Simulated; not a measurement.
# CuCl (P6_3mc): a series of runs

The runs below take CuCl through single point, equation of state, with LDA.

Program: an electronic-structure code. These are calculated values, not measurements. Logs are shortened: lines on timing, memory, paths and dates and some standing lists are left out, and cuts for length are marked.

## Step 1: The crystal as given

It takes space group P6_3mc (No. 186, hexagonal). Conventional cell: a = 3.910 Å, b = 3.910 Å, c = 6.420 Å, α = 90.00°, β = 90.00°, γ = 120.00°. Around Cu (site symmetry 3m) lie 4 Cl at 2.38 to 2.47 Å. Around Cl (site symmetry 3m) lie 4 Cu at 2.38 to 2.47 Å.

## Step 2: Single point, LDA, 19.98 Å³/atom (volume scaled by 0.94)

input.yaml

```yaml
crystal:
  lattice:
    - [3.8301816851, 0.0, 0.0]
    - [-1.9150908425, 3.3170346404, 0.0]
    - [0.0, 0.0, 6.288942818]
  atoms:
    - { symbol: Cu, position: [0.6666666667, 0.3333333333, 0.5] }
    - { symbol: Cu, position: [0.3333333333, 0.6666666667, 0.0] }
    - { symbol: Cl, position: [0.6666666667, 0.3333333333, 0.885] }
    - { symbol: Cl, position: [0.3333333333, 0.6666666667, 0.385] }
kpoints:
  mp_grid: { grid: [8, 8, 4] }
scf:
  occupations: { method: fermi_dirac, width: 0.05 }
hamiltonian:
  xc: lda
  pseudopotentials: { kind: all_electron, lapw: { basis_error: 0.002 } }
output:
  forces: true
  stress: true
  eigenvalues: true
```

Potentials or basis: all-electron LAPW, scalar-relativistic.

On the command line:

```sh
$ dft run input.yaml --threads 2 --pin off --max-ram 6144MiB --backend cpu --events-out ev --progress --plain --runs-dir out
```

What it wrote:

```text
Warning: RAYON_NUM_THREADS=2 ignored (pool sized by the plan → 2); use --threads N
LAPW: plane waves up to 8.385 Å⁻¹, error target 2.0e-3 eV per atom; small_component_spin mean_spin; Cl in spheres of 1.039 Å, 15 of its electrons in bands, Dirac shells []; Cu in spheres of 1.288 Å, 19 of its electrons in bands, Dirac shells [] (how accurate: hamiltonian.pseudopotentials.lapw.basis_error, Limitations)
Engine: dft, aarch64-unknown-linux-gnu
Pseudopotentials: kind: all_electron
Pseudopotential: Cu, LAPW, valence charge 19, lapw/all_electron/scalar/gaussian/Cu, Koelling and Harmon's equation, gaussian nucleus
Pseudopotential: Cl, LAPW, valence charge 15, lapw/all_electron/scalar/gaussian/Cl, Koelling and Harmon's equation, gaussian nucleus
Functional definition: SPW92
  exchange = slater_x
  correlation = pw_c
Crystal: 4 atoms, lattice volume = 79.900 Å³
Basis set: ecut = 267.89754540336725 eV, 785 PW (Γ), exchange–correlation at level 2
Bands: 41, of which v1, the nominal top of the filled ones, is band 34 counted from 1 (33 counted from 0)
Symmetry: 12 space group operations
Space group: P63mc (ITA 186), of the structure as read, at distance tolerance 4.3e-5 Å
k-points: 30 of 256 (time reversal used)
Non-local potential: Cu, projectors of the file, none
Non-local potential: Cl, projectors of the file, none
Initial density: superposition of atomic densities (chi_scale 0.1, normalization cell, long waves kept (reshape's long-wave potential 0.00 eV rms))
Initial wavefunctions: plane waves of lowest kinetic energy (no species holds an atomic orbital)
Functional: x = slater, c = lda
iter 1 solved again at ethr=8.28e-4 eV; its pass at ethr=1.00e-1 eV (dr2=5.63e-1 eV) is discarded
SCF iter   1: F=—  HF=-114977.051825 eV  |F-HF|=—  |Δ(HF+E_count)|=         —  Δρ=2.30e-2  dr2=5.66e-1  ethr=8.28e-4  ⟨swp⟩=2.0  Hψ=8377  notcnv=0
preconditioner: auto → Resta (q_TF=auto, 2.656 Å⁻¹)  ε∞=7.9  [insulator: Δε(μ)=0.338 eV  Ē_g=9.504 eV  σ=0.050 eV  W_gap=0.81  n_scr=22 (ndim 8)  ℏωp=24.9 eV  f_vac=0.182  D(μ)=0.15/eV (n_scr^D=0)  ε∞_Penn≈7.9]
SCF iter   2: F=—  HF=-114977.331120 eV  |F-HF|=—  |Δ(HF+E_count)|=   2.79e-1  Δρ=1.14e-2  dr2=1.34e-1  ethr=8.28e-4  ⟨swp⟩=3.0  Hψ=4232  notcnv=0
SCF iter   3: F=—  HF=-114976.618984 eV  |F-HF|=—  |Δ(HF+E_count)|=   7.12e-1  Δρ=8.82e-3  dr2=7.87e-2  ethr=1.98e-4  ⟨swp⟩=3.0  Hψ=4041  notcnv=0
SCF iter   4: F=—  HF=-114976.576161 eV  |F-HF|=—  |Δ(HF+E_count)|=         —  Δρ=3.64e-3  dr2=1.56e-2  ethr=1.16e-4  ⟨swp⟩=2.0  Hψ=3652  notcnv=0
the basis was enlarged: its passes take 55.6 KiB over the memory plan, 2 of 2 planned eigensolver slots
iter 5 solved again at ethr=1.19e-6 eV; its pass at ethr=2.29e-5 eV (dr2=8.12e-4 eV) is discarded
SCF iter   5: F=—  HF=-114976.571996 eV  |F-HF|=—  |Δ(HF+E_count)|=   4.17e-3  Δρ=8.82e-4  dr2=8.11e-4  ethr=1.19e-6  ⟨swp⟩=2.0  Hψ=6164  notcnv=0
SCF iter   6: F=—  HF=-114976.571351 eV  |F-HF|=—  |Δ(HF+E_count)|=   6.45e-4  Δρ=3.70e-4  dr2=1.66e-4  ethr=1.19e-6  ⟨swp⟩=2.0  Hψ=3535  notcnv=0
SCF iter   7: F=—  HF=-114976.571298 eV  |F-HF|=—  |Δ(HF+E_count)|=   5.26e-5  Δρ=8.73e-5  dr2=1.25e-5  ethr=2.43e-7  ⟨swp⟩=2.1  Hψ=3540  notcnv=0
SCF iter   8: F=—  HF=-114976.571300 eV  |F-HF|=—  |Δ(HF+E_count)|=   1.66e-6  Δρ=2.13e-5  dr2=3.28e-7  ethr=1.84e-8  ⟨swp⟩=3.0  Hψ=3657  notcnv=0
SCF iter   9: F=—  HF=-114976.571299 eV  |F-HF|=—  |Δ(HF+E_count)|=   7.11e-7  Δρ=6.76e-6  dr2=4.48e-8  ethr=4.83e-10  ⟨swp⟩=2.8  Hψ=3589  notcnv=0
SCF iter  10: F=-114976.571299 eV  HF=-114976.571299 eV  |F-HF|=6.27e-9  |Δ(HF+E_count)|=   6.11e-8  Δρ=2.14e-6  dr2=4.55e-9  ethr=6.59e-11  ⟨swp⟩=2.0  Hψ=3536  notcnv=0
SCF 1 converged in 10 iterations: F = -114976.571299 eV  dr2 = 4.55e-9
SCF converged after 10 iterations
Free energy (F): -114976.571299 eV
Harris-Foulkes:  -114976.571299 eV  (|F-HF|=6.27e-9)
Internal energy: -114976.571137 eV  (E = F + TS)
E sigma→0 (E₀):  -114976.571218 eV
Entropy (-TS):   -0.000162 eV (-0.041 meV/atom)
Fermi energy:    7.445421 eV
--- Per-component energies (eV) ---
  E_band       = -4147.058675
  E_kinetic    = 116584.410155
  E_xc         = -5002.366230
  E_electrostatic = -226558.615062  (all electrons and nuclei)
  E_smearing   = -0.000162  (= −TS)
  E_closure    = 0.000000  (closes the sum)
  E_atoms      = -114961.171243  (free atoms, spherical and without spin; not in F)
  Σ components = -114976.571299   (vs F -114976.571299, Δ=0.00e0)
  Basis errors (estimates in eV, not in F): energy 8.7e-4 per atom: plane waves 8.2e-4 (5.0e-4 summed), levels above the bands 1.2e-59, relativity 2.5e-9, radial functions 5.9e-5, core shells 4.3e-10; eigenvalues (radial functions only) 2.4e-6; not estimated: angular momenta, meshes, grids; target (lapw.basis_error) 2.0e-3; muffin-tin radii Cl 1.039 Å, Cu 1.288 Å
--- Forces (eV/Å), atoms counted from 1 ---
  atom   1  Cu     0.00000000    -0.00000000     0.06290787
  atom   2  Cu     0.00000000     0.00000000     0.06290787
  atom   3  Cl    -0.00000000    -0.00000000    -0.06290732
  atom   4  Cl    -0.00000000     0.00000000    -0.06290732
  max |Σ_I F_I| component: 1.10e-6 eV/Å
--- Stress (GPa, compression-positive) ---
       -6.331048       0.000000      -0.000000
        0.000000      -6.331048       0.000000
       -0.000000       0.000000      -6.840406
  P = ⅓ Tr σ = -6.5008 GPa (-65.008 kbar)
--- Band table (eV; the first three rows and the last of 30) ---
  k-point 0: bands = ["-239.3157", "-239.3157", "-179.2128", "-179.2128", "-179.2128", "-179.2128", "-179.2054", "-179.2054", "-103.1042", "-103.1042", "-60.9755", "-60.9755", "-60.9754", "-60.9754", "-60.9692", "-60.9688", "-9.6375", "-9.1915", "0.7153", "2.2527", "2.2527", "2.2986", "2.2986", "2.5017", "5.5436", "5.5436", "5.7443", "5.7443", "5.8254", "6.7069", "6.7069", "6.9567", "7.2056", "7.2056", "7.6089", "9.7039", "13.7285", "13.7285", "13.8227", "13.9195", "14.7252"]
  k-point 1: bands = ["-239.3157", "-239.3157", "-179.2128", "-179.2128", "-179.2128", "-179.2128", "-179.2054", "-179.2054", "-103.1042", "-103.1042", "-60.9755", "-60.9755", "-60.9754", "-60.9754", "-60.9692", "-60.9688", "-9.5762", "-9.2611", "0.9254", "2.1613", "2.2574", "2.2574", "2.2898", "2.2898", "5.5800", "5.5800", "5.7238", "5.7238", "5.9714", "6.6670", "6.7702", "6.7702", "7.1247", "7.1247", "8.2965", "9.6676", "13.3370", "13.3656", "13.7754", "13.7754", "14.4510"]
  k-point 2: bands = ["-239.3157", "-239.3157", "-179.2128", "-179.2128", "-179.2128", "-179.2128", "-179.2054", "-179.2054", "-103.1042", "-103.1042", "-60.9754", "-60.9754", "-60.9754", "-60.9754", "-60.9690", "-60.9690", "-9.4227", "-9.4227", "1.4845", "1.4845", "2.2716", "2.2716", "2.2716", "2.2716", "5.6596", "5.6596", "5.6596", "5.6596", "6.3064", "6.3064", "6.9389", "6.9389", "6.9389", "6.9389", "9.2725", "9.2725", "12.8539", "12.8539", "14.0129", "14.0129", "14.0129"]
  k-point 29: bands = ["-239.3157", "-239.3157", "-179.2128", "-179.2128", "-179.2128", "-179.2128", "-179.2054", "-179.2054", "-103.1042", "-103.1042", "-60.9758", "-60.9758", "-60.9757", "-60.9757", "-60.9690", "-60.9690", "-9.0698", "-9.0698", "0.8699", "0.8699", "1.6782", "1.6782", "2.4793", "2.4793", "5.4751", "5.4751", "5.7394", "5.7394", "5.8806", "5.8806", "6.0268", "6.0268", "6.3391", "6.3391", "11.2955", "11.2955", "12.7783", "12.7783", "13.2891", "13.2891", "16.0404"]
```

It took 19 s on 2 threads of Arm Neoverse V2, shared host; peak memory 0.38 GiB.

What came out:

| Property | Result |
| --- | --- |
| Free energy | -114976.5713 eV |
| Pressure | -6.5 GPa |
| Largest force | 0.063 eV/Å |
| Band gap on the k mesh | 0.40 eV, direct |

## Step 3: Single point, LDA, 20.40 Å³/atom (volume scaled by 0.96)

Changes to input.yaml since step 2:

```diff
@@ -2,5 +2,5 @@
   lattice:
-    - [3.8301816851, 0.0, 0.0]
-    - [-1.9150908425, 3.3170346404, 0.0]
-    - [0.0, 0.0, 6.288942818]
+    - [3.8571556843, 0.0, 0.0]
+    - [-1.9285778421, 3.3403948089, 0.0]
+    - [0.0, 0.0, 6.3332326069]
   atoms:
```

Potentials or basis: all-electron LAPW, scalar-relativistic.

On the command line:

```sh
$ dft run input.yaml --threads 2 --pin off --max-ram 6144MiB --backend cpu --events-out ev --progress --plain --runs-dir out
```

Wall time 20 s (2 threads of Arm Neoverse V2, shared host); peak memory 0.38 GiB.

It converged, with:

```yaml
Free_energy: -114976.4982 eV
Pressure: -7.3 GPa
Largest_force: 0.043 eV/Å
Band_gap_on_the_k_mesh: 0.37 eV, direct
```

## Step 4: Single point, LDA, 20.83 Å³/atom (volume scaled by 0.98)

Changes to input.yaml since step 3:

```diff
@@ -2,5 +2,5 @@
   lattice:
-    - [3.8571556843, 0.0, 0.0]
-    - [-1.9285778421, 3.3403948089, 0.0]
-    - [0.0, 0.0, 6.3332326069]
+    - [3.8837575986, 0.0, 0.0]
+    - [-1.9418787993, 3.3634327425, 0.0]
+    - [0.0, 0.0, 6.3769114534]
   atoms:
```

On the command line:

```sh
$ dft run input.yaml --threads 2 --pin off --max-ram 6144MiB --backend cpu --events-out ev --progress --plain --runs-dir out
```

Wall time 19 s (2 threads of Arm Neoverse V2, shared host); peak memory 0.39 GiB.

The run converged. Its results:

```
Free energy            : -114976.4178 eV
Pressure               : -7.9 GPa
Largest force          : 0.025 eV/Å
Band gap on the k mesh : 0.33 eV, direct
```

## Step 5: Single point, LDA, 21.25 Å³/atom

Changes to input.yaml since step 4:

```diff
@@ -2,5 +2,5 @@
   lattice:
-    - [3.8837575986, 0.0, 0.0]
-    - [-1.9418787993, 3.3634327425, 0.0]
-    - [0.0, 0.0, 6.3769114534]
+    - [3.91, 0.0, 0.0]
+    - [-1.955, 3.3861593288, 0.0]
+    - [0.0, 0.0, 6.42]
   atoms:
```

On the command line:

```sh
$ dft run input.yaml --threads 2 --pin off --max-ram 6144MiB --backend cpu --events-out ev --progress --plain --runs-dir out
```

Run time: 18 s. Hardware: 2 threads of Arm Neoverse V2, shared host; peak memory 0.38 GiB.

Results (log left out):

| Property | Result |
| --- | --- |
| Free energy | -114976.3310 eV |
| Pressure | -8.4 GPa |
| Largest force | 0.009 eV/Å |
| Band gap on the k mesh | 0.30 eV, direct |

## Step 6: Single point, LDA, 21.68 Å³/atom (volume scaled by 1.02)

Changes to input.yaml since step 5:

```diff
@@ -2,5 +2,5 @@
   lattice:
-    - [3.91, 0.0, 0.0]
-    - [-1.955, 3.3861593288, 0.0]
-    - [0.0, 0.0, 6.42]
+    - [3.9358947944, 0.0, 0.0]
+    - [-1.9679473972, 3.4085848786, 0.0]
+    - [0.0, 0.0, 6.4625177954]
   atoms:
```

Potentials or basis: all-electron LAPW, scalar-relativistic.

On the command line:

```sh
$ dft run input.yaml --threads 2 --pin off --max-ram 6144MiB --backend cpu --events-out ev --progress --plain --runs-dir out
```

It took 18 s on 2 threads of Arm Neoverse V2, shared host; peak memory 0.38 GiB.

The run converged. Its results:

```
Free energy            : -114976.2388 eV
Pressure               : -8.9 GPa
Largest force          : 0.005 eV/Å
Band gap on the k mesh : 0.28 eV, direct
```

## Step 7: Single point, LDA, 22.10 Å³/atom (volume scaled by 1.04)

Changes to input.yaml since step 6:

```diff
@@ -2,5 +2,5 @@
   lattice:
-    - [3.9358947944, 0.0, 0.0]
-    - [-1.9679473972, 3.4085848786, 0.0]
-    - [0.0, 0.0, 6.4625177954]
+    - [3.9614532689, 0.0, 0.0]
+    - [-1.9807266345, 3.4307191668, 0.0]
+    - [0.0, 0.0, 6.5044833725]
   atoms:
```

On the command line:

```sh
$ dft run input.yaml --threads 2 --pin off --max-ram 6144MiB --backend cpu --events-out ev --progress --plain --runs-dir out
```

It took 19 s on 2 threads of Arm Neoverse V2, shared host; peak memory 0.38 GiB.

Results (log left out):

| Quantity | Value |
| --- | --- |
| Free energy | -114976.1422 eV |
| Pressure | -9.3 GPa |
| Largest force | 0.019 eV/Å |
| Band gap on the k mesh | 0.25 eV, direct |

## Step 8: Single point, LDA, 22.53 Å³/atom (volume scaled by 1.06)

Changes to input.yaml since step 7:

```diff
@@ -2,5 +2,5 @@
   lattice:
-    - [3.9614532689, 0.0, 0.0]
-    - [-1.9807266345, 3.4307191668, 0.0]
-    - [0.0, 0.0, 6.5044833725]
+    - [3.9866861357, 0.0, 0.0]
+    - [-1.9933430678, 3.4525714704, 0.0]
+    - [0.0, 0.0, 6.54591432]
   atoms:
```

On the command line:

```sh
$ dft run input.yaml --threads 2 --pin off --max-ram 6144MiB --backend cpu --events-out ev --progress --plain --runs-dir out
```

Run time: 21 s. Hardware: 2 threads of Arm Neoverse V2, shared host; peak memory 0.38 GiB.

Results (log left out):

```yaml
Free_energy: -114976.0417 eV
Pressure: -9.6 GPa
Largest_force: 0.031 eV/Å
Band_gap_on_the_k_mesh: 0.23 eV, direct
```

## Step 9: Equation of state, LDA

Potentials or basis: all-electron LAPW, scalar-relativistic.

This step only gathers the single runs of the series.

Results:

- Equilibrium volume: outside the volumes run

Energy against volume, from the lowest point:
```csv
volume (Å³/atom),energy (meV/atom)
19.975,0.00
20.400,18.27
20.825,38.38
21.250,60.07
21.675,83.11
22.100,107.28
22.525,132.40
```

Caveat: the run has no spin polarisation.
